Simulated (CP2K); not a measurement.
Runs of CP2K 2026.2 on PbO (Litharge). It takes space group P4/nmm (No. 129, tetragonal). Conventional cell: a = 3.990 Å, b = 3.990 Å, c = 5.010 Å, α = 90.00°, β = 90.00°, γ = 90.00°. Pb (site symmetry 4mm) is surrounded by 4 O at 2.33 Å. Around O (site symmetry -4m2) lie 4 Pb at 2.33 Å. 

```csv
task,level,potentials or basis,cell,k mesh,smearing,EPS_DEFAULT,k points reduced by the point group,NGRIDS,points a segment of the path (NPOINTS),bands added on the path,gap on the mesh (eV),pressure (GPa),relaxed volume (Å³/atom),largest force (eV/Å)
band structure,r2SCAN,"POTENTIAL_UZH Pb GTH-SCAN-q4, O GTH-SCAN-q6; TZVP-MOLOPT-SCAN-GTH basis",as given,7 × 7 × 6,fermi-dirac 0.05 eV,1.0E-9,yes,4,8,2,1.49,-0.6,-,0.49
relaxation of cell and atoms,PBEsol,"POTENTIAL_UZH Pb GTH-PBE-q4, O GTH-PBE-q6; TZVP-MOLOPT-PBE-GTH basis",relaxed,5 × 5 × 4,fermi-dirac 0.1 eV,1.0E-10,-,5,-,-,(c),0.0,(a),0.03
band structure,PBEsol,"POTENTIAL_UZH Pb GTH-PBE-q4, O GTH-PBE-q6; TZVP-MOLOPT-PBE-GTH basis",as given,7 × 7 × 6,fermi-dirac 0.05 eV,1.0E-9,yes,4,10,2,1.11,3.5,-,0.26
band structure,LDA,"GTH_POTENTIALS Pb GTH-PADE-q4, O GTH-PADE-q6; TZVP-MOLOPT-PBE-GTH basis",as given,7 × 7 × 6,fermi-dirac 0.05 eV,1.0E-9,yes,4,6,2,(d),(b),-,0.89
band structure,TB-mBJ,"POTENTIAL_UZH Pb GTH-PBE-q4, O GTH-PBE-q6; TZVP-MOLOPT-PBE-GTH basis",as given,7 × 7 × 6,fermi-dirac 0.1 eV,1.0E-10,yes,5,6,2,1.46,-,-,-
relaxation of cell and atoms,LDA,"GTH_POTENTIALS Pb GTH-PADE-q4, O GTH-PADE-q6; TZVP-MOLOPT-PBE-GTH basis",relaxed,5 × 5 × 4,fermi-dirac 0.01 eV,1.0E-10,-,5,-,-,1.54,0.0,18.83,-
```

Alike in all rows: no spin polarisation.

**Question.** Estimate the missing entries.

**Answer.** (a) 21.00; (b) -4.8; (c) 1.58; (d) 1.32.

Caveats: spin-orbit coupling is left out, which as a rule narrows the gap of such compounds by several tenths of an eV; the basis of atomic orbitals isn't converged, which shifts pressures, moduli and gaps; the mesh misses the band edges, which the band path finds closer together (some runs); the potentials were made for another functional, which shifts forces and pressure (some runs); the printed path begins after the first move (some runs); an odd mesh through Γ misses points on the zone boundary, where band edges often lie (some runs); this is a model potential without an energy functional, so only levels have meaning (some runs).

A k mesh can miss the band edges, and the runs leave out spin-orbit coupling on Pb.

Runs at the PBE level aren't shown here.

Wall times with 4 atoms in the input: LDA band structure, 27 s; PBEsol band structure, 34 s; r2SCAN band structure, 48 s; PBEsol cell relaxation, 54 s; TB-mBJ band structure, 1.9 min; LDA cell relaxation, 2.2 min. They ran on 2 threads of various AMD EPYC and Arm Neoverse processors. Launch command of the longest: `OMP_NUM_THREADS=2 cp2k.psmp -i pbo_vcrelax.inp -o pbo_vcrelax.out`. The times give a sense of scale, and aren't a controlled comparison. The hosts were shared with other jobs.
